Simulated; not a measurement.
# SnS: gaps at several levels of theory

Aim: the band edges of SnS at several levels of theory, all at one geometry, and what each level costs.

Method: DFT PBEsol, scalar-relativistic, plane waves, PAW.

That is the level of the relaxation; later steps name their own.

1 further run of the same task is left out (set aside as unsound or not needed).

**Experimental background.**

From “Linear dichroism of the optical properties of SnS and SnSe van der Waals crystals”, 2024, arxiv:2409.17412, for a bulk crystal of SnS at 300 K: band gap 1.09 eV (indirect).

How close the calculation comes is told below.

## (1) Starting point

Symmetry: Pnma, No. 62, orthorhombic system. The conventional cell has a = 11.097 Å, b = 3.984 Å, c = 4.231 Å, α = 90.00°, β = 90.00°, γ = 90.00°. Around Sn (site symmetry m) lie 3 S at 2.63 to 2.67 Å. S (site symmetry m) has 3 Sn at 2.63 to 2.67 Å as nearest neighbours.

Coordinates:

```
CELL_PARAMETERS angstrom
11.09742 0.00000 0.00000
0.00000 3.98448 0.00000
0.00000 0.00000 4.23127
ATOMIC_POSITIONS crystal
Sn 0.11852 0.25000 0.11090
Sn 0.38148 0.75000 0.61090
Sn 0.61852 0.25000 0.38910
Sn 0.88148 0.75000 0.88910
S 0.85331 0.25000 0.47414
S 0.64669 0.75000 0.97414
S 0.35331 0.25000 0.02586
S 0.14669 0.75000 0.52586
```

It is the result of an earlier relaxation at this level (volume 23.39 Å³/atom; gap on the mesh: 0.74 eV).

## (2) Band edges over the whole zone

The input, input.yaml:

```yaml
crystal:
  lattice:
    - [11.0974170139, 0.0, 0.0]
    - [0.0, 3.9844784871, 0.0]
    - [0.0, 0.0, 4.2312674512]
  atoms:
    - { symbol: Sn, position: [0.1185181582, 0.25, 0.1109039292] }
    - { symbol: Sn, position: [0.3814818418, 0.75, 0.6109039292] }
    - { symbol: Sn, position: [0.6185181582, 0.25, 0.3890960708] }
    - { symbol: Sn, position: [0.8814818418, 0.75, 0.8890960708] }
    - { symbol: S, position: [0.8533068368, 0.25, 0.4741376224] }
    - { symbol: S, position: [0.6466931632, 0.75, 0.9741376224] }
    - { symbol: S, position: [0.3533068368, 0.25, 0.0258623776] }
    - { symbol: S, position: [0.1466931632, 0.75, 0.5258623776] }
basis:
  ecutwfc: 420
kpoints:
  mp_grid: { grid: [4, 8, 6] }
  band_path: { path: [VBM, CBM], npoints: 2 }
hamiltonian:
  xc: pbesol
scf:
  occupations: { method: gaussian, width: 0.02 }
output:
  forces: true
  stress: true
  eigenvalues: true
```

On the command line:

```
$ dft run input.yaml --threads 4 --pin off --max-ram 10240MiB --backend cpu --events-out ev --progress --plain --runs-dir out
```

The log of the run, cut to the lines that bear on the results:

```text
Warning: RAYON_NUM_THREADS=4 ignored (pool sized by the plan → 4); use --threads N
[...]
Pseudopotentials: kind: paw
Pseudopotential: Sn, paw, valence charge 14, recommended cutoff 420 eV (normal), Sn.paw
Pseudopotential: S, paw, valence charge 6, recommended cutoff 420 eV (normal), S.paw
Functional definition: PBEsol
[...]
Crystal: 8 atoms, lattice volume = 187.096 Å³
Basis set: ecut = 420 eV, 3651 PW (Γ), exchange–correlation on 150×54×60 points (8 copies of the dense FFT grid, shifted against one another)
Bands: 48, of which v1, the nominal top of the filled ones, is band 40 counted from 1 (39 counted from 0)
Symmetry: 8 space group operations
Space group: Pnma (ITA 62), of the structure as read, at distance tolerance 5.7e-5 Å
k-points: 60 of 192
[...]
SCF iter   1: F=—  HF=-27342.616227 eV  |F-HF|=—  |Δ(HF+E_count)|=         —  Δρ=5.49e-3  dr2=1.00e-1  ethr=1.77e-3  ⟨swp⟩=7.6  Hψ=12103  notcnv=0  defer=2
[...]
SCF iter   6: F=-27342.584171 eV  HF=-27342.584171 eV  |F-HF|=3.21e-9  |Δ(HF+E_count)|=   8.16e-7  Δρ=5.37e-6  dr2=4.63e-8  ethr=1.25e-10  ⟨swp⟩=10.6  Hψ=14263  notcnv=0
[...]
NSCF: frozen V_eff on 64 k-points
NSCF: frozen V_eff on 64 k-points
NSCF: frozen V_eff on 64 k-points
NSCF: frozen V_eff on 64 k-points
NSCF: frozen V_eff on 30 k-points
NSCF: frozen V_eff on 31 k-points
NSCF: frozen V_eff on 56 k-points
NSCF: frozen V_eff on 44 k-points
NSCF: frozen V_eff on 27 k-points
NSCF: frozen V_eff on 18 k-points
NSCF: frozen V_eff on 12 k-points
NSCF: frozen V_eff on 11 k-points
NSCF: frozen V_eff on 14 k-points
NSCF: frozen V_eff on 11 k-points
NSCF: frozen V_eff on 11 k-points
NSCF: frozen V_eff on 3 k-points
NSCF: frozen V_eff on 11 k-points
NSCF: frozen V_eff on 3 k-points
SCF converged after 6 iterations
Free energy (F): -27342.584171 eV
[...]
E sigma→0 (E₀):  -27342.584171 eV
Fermi energy:    9.006640 eV
[...]
--- Forces (eV/Å), atoms counted from 1 ---
  atom   1  Sn    -0.00052516    -0.00000000    -0.00084060
  atom   2  Sn     0.00052516    -0.00000000    -0.00084060
  atom   3  Sn    -0.00052516     0.00000000     0.00084060
  atom   4  Sn     0.00052516     0.00000000     0.00084060
  atom   5  S      0.00147129    -0.00000000     0.00304045
  atom   6  S     -0.00147129    -0.00000000     0.00304045
  atom   7  S      0.00147129     0.00000000    -0.00304045
  atom   8  S     -0.00147129     0.00000000    -0.00304045
[...]
--- Stress (GPa, compression-positive) ---
        0.004869       0.000000      -0.000000
        0.000000       0.009607      -0.000000
       -0.000000      -0.000000       0.018438
  P = ⅓ Tr σ = 0.0110 GPa (0.110 kbar)
--- Band table (eV; the first three rows and the last of 60) ---
[...]
```

Run time: 36 s. Hardware: 4 threads of Arm Neoverse V1, shared host; peak memory 0.75 GiB.

## (3) Levels with PBEsol

input.yaml: that of step 2 with these lines changed.

```diff
@@ -18,3 +18,15 @@
   mp_grid: { grid: [4, 8, 6] }
-  band_path: { path: [VBM, CBM], npoints: 2 }
+  band_path:
+    path:
+      - [0.0, 0.0, 0.0]
+      - [0.5, 0.0, 0.0]
+      - [0.5, 0.5, 0.0]
+      - [0.0, 0.5, 0.0]
+      - [0.0, 0.0, 0.5]
+      - [0.5, 0.0, 0.5]
+      - [0.5, 0.5, 0.5]
+      - [0.0, 0.5, 0.5]
+      - [0.0, 0.0, 0.434896]
+      - [0.0, 0.315104, 0.0]
+    npoints: 1
 hamiltonian:
@@ -23,2 +35,3 @@
   occupations: { method: gaussian, width: 0.02 }
+  n_extra_bands: 7
 output:
```

On the command line:

```
$ dft run input.yaml --threads 4 --pin off --max-ram 10240MiB --backend cpu --events-out ev --progress --plain --runs-dir out
```

The log of the run:

```text
Warning: RAYON_NUM_THREADS=4 ignored (pool sized by the plan → 4); use --threads N
scf.n_extra_bands = 7 over 40 filled bands (N_el = 80.0): the run solves 47 bands
Engine: dft, aarch64-unknown-linux-gnu
[... 4 set-up lines as earlier in the session ...]
  exchange = pbesol_x
  correlation = pbesol_c
Crystal: 8 atoms, lattice volume = 187.096 Å³
Basis set: ecut = 420 eV, 3651 PW (Γ), exchange–correlation on 150×54×60 points (8 copies of the dense FFT grid, shifted against one another)
Bands: 47, of which v1, the nominal top of the filled ones, is band 40 counted from 1 (39 counted from 0)
[... 2 set-up lines as earlier in the session ...]
k-points: 60 of 192
Non-local potential: Sn, projectors of the file, l = 0: 2, l = 1: 2, l = 2: 2, l = 3: 2
Non-local potential: S, projectors of the file, l = 0: 2, l = 1: 2, l = 2: 2
PAW form: soft (Blöchl's): semilocal exchange-correlation on the pseudo side does not see the compensation charge
PAW frozen core: Sn, regenerated for the run's functional, and the local potential with it (the file was generated under x = pbe(κ = 0.804, μ = 0.2195149727645171), c = pbe(β = 0.06672455060314922))
PAW frozen core: S, regenerated for the run's functional, and the local potential with it (the file was generated under x = pbe(κ = 0.804, μ = 0.2195149727645171), c = pbe(β = 0.06672455060314922))
PAW one-centre angular grid: Sn, 590 points (default); XC on 64 Gauss nodes
PAW one-centre angular grid: S, 110 points (default); XC on 64 Gauss nodes
Initial density: superposition of atomic densities (neutral atoms: chi_scale 0, normalization atom), corrected by the library's trained network
Initial wavefunctions: pseudopotential atomic-orbital guess
Functional: x = pbesol(κ = 0.804, μ = 0.12345679012345678), c = pbesol(β = 0.046)
SCF iter   1: F=—  HF=-27342.616211 eV  |F-HF|=—  |Δ(HF+E_count)|=         —  Δρ=5.49e-3  dr2=9.97e-2  ethr=1.77e-3  ⟨swp⟩=8.0  Hψ=11902  notcnv=0  defer=2
preconditioner: auto → Resta (q_TF=auto, 2.368 Å⁻¹)  ε∞=3.3  [insulator: Δε(μ)=0.685 eV  Ē_g=16.022 eV  σ=0.020 eV  W_gap=1.00  n_scr=48 (ndim 8)  ℏωp=24.3 eV  f_vac=0.000  D(μ)=0.00/eV (n_scr^D=0)  ε∞_Penn≈3.3]
SCF iter   2: F=—  HF=-27342.585508 eV  |F-HF|=—  |Δ(HF+E_count)|=   3.07e-2  Δρ=1.65e-3  dr2=5.55e-3  ethr=1.25e-4  ⟨swp⟩=2.2  Hψ=4251  notcnv=0  defer=137
SCF iter   3: F=—  HF=-27342.584116 eV  |F-HF|=—  |Δ(HF+E_count)|=   1.39e-3  Δρ=5.72e-4  dr2=5.41e-4  ethr=6.94e-6  ⟨swp⟩=2.0  Hψ=5360  notcnv=0  defer=137
SCF iter   4: F=—  HF=-27342.584141 eV  |F-HF|=—  |Δ(HF+E_count)|=   2.45e-5  Δρ=1.90e-4  dr2=6.40e-5  ethr=6.76e-7  ⟨swp⟩=1.7  Hψ=3498  notcnv=0  defer=137
SCF iter   5: F=—  HF=-27342.584170 eV  |F-HF|=—  |Δ(HF+E_count)|=   2.97e-5  Δρ=2.63e-5  dr2=1.18e-6  ethr=8.00e-8  ⟨swp⟩=2.0  Hψ=3979  notcnv=0  defer=137
SCF iter   6: F=-27342.584171 eV  HF=-27342.584171 eV  |F-HF|=2.94e-9  |Δ(HF+E_count)|=   8.31e-7  Δρ=5.25e-6  dr2=4.39e-8  ethr=1.25e-10  ⟨swp⟩=10.8  Hψ=14260  notcnv=0
SCF 1 converged in 6 iterations: F = -27342.584171 eV  dr2 = 4.39e-8
NSCF: frozen V_eff on 10 k-points
SCF converged after 6 iterations
Free energy (F): -27342.584171 eV
Harris-Foulkes:  -27342.584171 eV  (|F-HF|=2.94e-9)
Internal energy: -27342.584171 eV  (E = F + TS)
E sigma→0 (E₀):  -27342.584171 eV
Fermi energy:    9.006641 eV
--- Per-component energies (eV) ---
  E_band       = -377.451538
  E_kinetic    = 1169.934726
  E_local      = -4168.074038  (includes V_loc(G=0)·N_el)
  E_nonlocal   = -8.222784
  E_hartree    = 2395.242650
  E_xc         = -1904.277622
  E_vxc        = -739.616161  (∫ρ·V_xc dr)
  E_paw        = -18586.928237  (= ΣΔE_a)
  E_vpaw       = -1421.956068  (= ΣTr[D̂ρ^β])
  E_aug_tail   = 0.000005  (compensation charges beyond the density's cutoff)
  E_ewald      = -6241.646028
  E_core_change = 1.387156  (= ΣΔE_core)
  E_smearing   = -0.000000  (= −TS)
  E_closure    = 0.000000  (closes the sum)
  Σ components = -27342.584171   (vs F -27342.584171, Δ=0.00e0)
--- Forces (eV/Å), atoms counted from 1 ---
  atom   1  Sn    -0.00053755    -0.00000000    -0.00083737
  atom   2  Sn     0.00053755    -0.00000000    -0.00083737
  atom   3  Sn    -0.00053755     0.00000000     0.00083737
  atom   4  Sn     0.00053755     0.00000000     0.00083737
  atom   5  S      0.00147086    -0.00000000     0.00304099
  atom   6  S     -0.00147086    -0.00000000     0.00304099
  atom   7  S      0.00147086     0.00000000    -0.00304099
  atom   8  S     -0.00147086     0.00000000    -0.00304099
  max |Σ_I F_I| component: 8.67e-19 eV/Å
--- Stress (GPa, compression-positive) ---
        0.004867       0.000000      -0.000000
        0.000000       0.009604      -0.000000
       -0.000000      -0.000000       0.018437
  P = ⅓ Tr σ = 0.0110 GPa (0.110 kbar)
--- Band table (eV; the first three rows and the last of 60) ---
  k-point 0: bands = ["-12.6126", "-12.5879", "-12.5877", "-12.5779", "-12.5737", "-12.5704", "-12.5704", "-12.5681", "-12.5665", "-12.5638", "-12.5594", "-12.5556", "-12.5473", "-12.5426", "-12.5209", "-12.5169", "-12.5058", "-12.5035", "-12.4947", "-12.4807", "-5.3683", "-4.9833", "-4.0879", "-3.4815", "1.3515", "2.5569", "2.8634", "3.8839", "3.8968", "4.9268", "4.9611", "5.0030", "5.3896", "5.4749", "6.0496", "6.4403", "6.6578", "7.3396", "7.8292", "7.9669", "9.3751", "11.5992", "11.6374", "11.7500", "12.0708", "12.3704", "12.9597"]
  k-point 1: bands = ["-12.6100", "-12.5882", "-12.5861", "-12.5766", "-12.5762", "-12.5734", "-12.5677", "-12.5667", "-12.5666", "-12.5611", "-12.5588", "-12.5555", "-12.5456", "-12.5422", "-12.5218", "-12.5151", "-12.5078", "-12.5046", "-12.4937", "-12.4816", "-5.2250", "-4.8514", "-4.0540", "-3.5108", "0.8795", "2.2101", "2.5134", "3.1705", "3.5904", "5.0936", "5.1112", "5.5540", "5.6571", "6.1630", "6.1943", "6.7164", "6.8173", "7.5361", "7.9144", "7.9963", "9.5196", "10.7335", "11.6209", "11.7388", "11.7811", "11.9501", "12.8086"]
  k-point 2: bands = ["-12.6034", "-12.5906", "-12.5825", "-12.5807", "-12.5791", "-12.5760", "-12.5696", "-12.5662", "-12.5627", "-12.5571", "-12.5565", "-12.5490", "-12.5459", "-12.5398", "-12.5211", "-12.5122", "-12.5117", "-12.5067", "-12.4909", "-12.4841", "-4.8368", "-4.4930", "-4.0715", "-3.6679", "0.2773", "1.2360", "1.7423", "2.4745", "3.8278", "5.3142", "5.6060", "5.9887", "6.3481", "6.4308", "6.5333", "6.7516", "7.2491", "7.9677", "8.1762", "8.5846", "9.6688", "10.2418", "10.4037", "10.6075", "11.2338", "11.4352", "11.6876"]
  k-point 59: bands = ["-12.6085", "-12.6085", "-12.6085", "-12.6085", "-12.5684", "-12.5684", "-12.5684", "-12.5684", "-12.5499", "-12.5499", "-12.5499", "-12.5499", "-12.5231", "-12.5231", "-12.5231", "-12.5231", "-12.4950", "-12.4950", "-12.4950", "-12.4950", "-3.6957", "-3.6957", "-3.6957", "-3.6957", "1.7899", "1.7899", "1.7899", "1.7899", "3.6833", "3.6833", "3.6833", "3.6833", "4.5378", "4.5378", "4.5378", "4.5378", "6.8714", "6.8714", "6.8714", "6.8714", "11.1797", "11.1797", "11.1797", "11.1797", "13.3154", "13.3154", "13.3154"]
```

Wall time 11 s (4 threads of Arm Neoverse V1, shared host); peak memory 0.74 GiB.

Levels at named points, in eV from the top of the last band filled by count:

| point | band 38 | band 39 | band 40 | band 41 | band 42 | band 43 |
| --- | --- | --- | --- | --- | --- | --- |
| Γ | -1.40 | -0.91 | -0.77 | 0.64 | 2.86 | 2.90 |
| X | -2.33 | -0.80 | -0.80 | 2.52 | 2.52 | 2.67 |
| S | -1.11 | -1.11 | -1.11 | 1.48 | 1.48 | 1.48 |
| Y | -1.14 | -0.88 | -0.88 | 1.00 | 1.00 | 1.62 |
| Z | -1.05 | -0.19 | -0.19 | 1.31 | 1.31 | 1.76 |
| U | -0.81 | -0.10 | -0.10 | 1.20 | 1.20 | 1.71 |
| R | -1.87 | -1.87 | -1.87 | 2.44 | 2.44 | 2.44 |
| T | -2.67 | -1.69 | -1.69 | 2.64 | 2.64 | 2.91 |
| top* | -0.67 | -0.50 | 0.00 | 1.03 | 1.42 | 1.66 |
| bottom* | -1.00 | -0.99 | -0.10 | 0.56 | 1.40 | 1.92 |

* Points where the relaxation's level has its edges, typed into the path; another level's edges can lie beside them.

(Continued in part 2 of 2.)
